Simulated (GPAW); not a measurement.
Set up this calculation in GPAW 26.7.0, as an ASE script.

```
Task                : equation of state
Functional          : r2SCAN
Potentials or basis : GPAW PAW data sets (gpaw-data 1.2.1)
Cutoff              : 600 eV
Basis               : pw
k mesh              : 9 × 9 × 9
Occupations         : fermi-dirac, width 0.05 eV
Spin                : collinear spin, ferromagnetic start
Starting moments    : [2.0, 1.0] μB
Maxiter             : 150
Eos scales          : [0.94, 0.96, 0.98, 1.0, 1.02, 1.04, 1.06]
```

TiCo:

```
CELL_PARAMETERS angstrom
2.98611 0.00000 0.00000
0.00000 2.98611 0.00000
0.00000 0.00000 2.98611
ATOMIC_POSITIONS crystal
Co 0.50000 0.50000 0.50000
Ti 0.00000 0.00000 0.00000
```

The cell comes from a database or a generator and needn't be the stable form of this composition.

One way to write it, as run:

run.py

```python
from ase import Atoms
from ase.eos import EquationOfState
from ase.io import Trajectory
from ase.units import GPa
from gpaw import GPAW, PW

atoms = Atoms(['Co', 'Ti'],
              cell=[[2.98611099, 0.0, 0.0],
                    [0.0, 2.98611099, 0.0],
                    [0.0, 0.0, 2.98611099]],
              scaled_positions=[[0.5, 0.5, 0.5],
                                [0.0, 0.0, 0.0]],
              pbc=True)
atoms.set_initial_magnetic_moments([2.0, 1.0])

traj = Trajectory('eos.traj', 'w')
volumes, energies = [], []
for x in [0.94, 0.96, 0.98, 1.0, 1.02, 1.04, 1.06]:
    a = atoms.copy()
    a.set_cell(atoms.cell * x**(1 / 3), scale_atoms=True)
    calc = GPAW(mode=PW(600),
                xc='MGGA_X_R2SCAN+MGGA_C_R2SCAN',
                kpts={'size': (9, 9, 9), 'gamma': True},
                occupations={'name': 'fermi-dirac', 'width': 0.05},
                nbands=23,
                convergence={'density': 1e-05, 'energy': 1e-05},
                maxiter=150,
                txt=f'eos-{x:.2f}.txt')
    a.calc = calc
    energies.append(a.get_potential_energy(force_consistent=True))
    volumes.append(a.get_volume())
    p = -a.get_stress()[:3].mean() / GPa
    calc.write(f'eos-{x:.2f}.gpw')
    traj.write(a)
    print(f'{x:.2f} {volumes[-1]:10.4f} A^3 {energies[-1]:14.6f} eV {p:9.3f} GPa', flush=True)

v0, e0, B = EquationOfState(volumes, energies, eos='birchmurnaghan').fit()
print(f'V0 = {v0:.4f} A^3, E0 = {e0:.6f} eV, B0 = {B / GPa:.2f} GPa')
```

Potentials or basis: GPAW PAW data sets (gpaw-data 1.2.1), pw.

Command:

```sh
$ OMP_NUM_THREADS=1 python run.py
```

It gave:

- Equilibrium volume: 13.42 Å³/atom (rough: see the caveat)
- Bulk modulus: 158 GPa (rough)

Caveat: the PAW data sets were made with another functional, which shifts forces and pressure a little.

It took 12 min on 1 thread of Arm Neoverse V2, on a shared host, peak memory 0.97 GiB.
